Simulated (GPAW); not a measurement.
Runs of GPAW 26.7.0 on TiB2. The structure is hexagonal, space group P6/mmm (No. 191). The conventional cell has a = 3.029 Å, b = 3.029 Å, c = 3.228 Å, α = 90.00°, β = 90.00°, γ = 120.00°. Around Ti (site symmetry 6/mmm) lie 12 B at 2.38 Å. B (site symmetry -6m2) has 3 B at 1.75 Å as nearest neighbours. 

```tsv
task	level	potentials or basis	cell	k mesh	optimizer	fmax	max steps	convergence	ranks	gap on the mesh (eV)	pressure (GPa)	relaxed volume (Å³/atom)
relaxation of cell and atoms	PBEsol+D3(BJ)+ATM	PAW data sets generated in the run's folder for this functional, pw	relaxed	7 × 7 × 6	BFGS	0.02 eV/Å	60	density=1e-05 forces=0.0001	-	none	-0.2	8.22
relaxation of cell and atoms	PBEsol	PAW data sets generated in the run's folder for this functional, pw	relaxed	7 × 7 × 6	BFGS	0.02 eV/Å	60	density=1e-05 forces=0.0001	-	none	0.0	(b)
relaxation of cell and atoms	PBEsol+D3	PAW data sets generated in the run's folder for this functional, pw	relaxed	7 × 7 × 6	BFGS	0.02 eV/Å	60	density=1e-05 forces=0.0001	-	none	-0.2	8.24
relaxation of cell and atoms	PBEsol+D3(BJ)	PAW data sets generated in the run's folder for this functional, pw	relaxed	7 × 7 × 6	BFGS	0.02 eV/Å	60	density=1e-05 forces=0.0001	-	none	-0.1	8.16
relaxation of cell and atoms	PBEsol+D4	PAW data sets generated in the run's folder for this functional, pw	relaxed	7 × 7 × 6	BFGS	0.02 eV/Å	60	density=1e-05 forces=0.0001	-	none	-0.1	(a)
```

Alike in all rows: no spin polarisation; cutoff (eV) 800; smearing fermi-dirac 0.05 eV.

Estimate the missing entries.

(a) 8.25; (b) 8.39.

Caveats: the real-space grid changes only in steps as the cell moves; pairwise dispersion overbinds metals, which lowers pressure and volume (some runs).

A gap of «none» marks a metal or a gap under the smearing width.

Cost: 5 timed runs behind this (inputs of 3 atoms) needed 52 s to 2.2 min of wall time each (median 72 s), on one thread of Arm Neoverse V2. For example: PBEsol cell relaxation, 52 s; PBEsol+D3 cell relaxation, 62 s; PBEsol+D3(BJ) cell relaxation, 72 s; PBEsol+D4 cell relaxation, 2.2 min. Each time covers all that its run computed. The hosts were shared with other jobs, which can slow a run.
